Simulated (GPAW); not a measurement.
Runs of GPAW 26.7.0 on TaF3. Symmetry: Pm-3m, No. 221, cubic system. Conventional cell: a = 3.901 Å, b = 3.901 Å, c = 3.901 Å, α = 90.00°, β = 90.00°, γ = 90.00°. Around Ta (site symmetry m-3m) lie 6 F at 1.95 Å. F (site symmetry 4/mmm) is surrounded by 2 Ta at 1.95 Å. 

```tsv
level	potentials or basis	eigensolver	gap on the mesh (eV)	pressure (GPa)	relaxed volume (Å³/atom)
BLYP	PAW data sets generated in the run's folder for this functional, pw	davidson	none	0.0	17.59
RPBE	the program's PAW data sets (release 1.2.1) made for this functional, pw	-	none	0.0	(a)
RPBE+D4	the program's PAW data sets (release 1.2.1) made for this functional, pw	-	none	0.0	17.59
PBEsol	PAW data sets generated in the run's folder for this functional, pw	-	none	0.0	16.74
LDA	the program's PAW data sets (release 1.2.1) made for this functional, pw	-	none	0.1	16.09
```

Alike in all rows: task relaxation of cell and atoms; no spin polarisation; cell relaxed; k mesh 5 × 5 × 5; cutoff (eV) 800; smearing fermi-dirac 0.05 eV.

Q: Estimate the missing entries.

A: (a) 17.86.

Caveats: the real-space grid changes only in steps as the cell moves; the volume moved by over 15 % at a fixed basis, so the end points are rough (some runs); pairwise dispersion overbinds metals, which lowers pressure and volume (some runs).

A k mesh can miss the band edges, and the runs leave out spin-orbit coupling on Ta.

A gap of «none» marks a metal or a gap under the smearing width.

Not every run made on this cell is shown here.

Wall time of the runs with 4 atoms in the input: LDA cell relaxation, 69 s; BLYP cell relaxation, 78 s; PBEsol cell relaxation, 78 s; RPBE+D4 cell relaxation, 79 s; RPBE cell relaxation, 80 s. They ran on one thread of Arm Neoverse V1 or Arm Neoverse V2. Each time covers all that its run computed. The hosts were shared, so the times are rough.
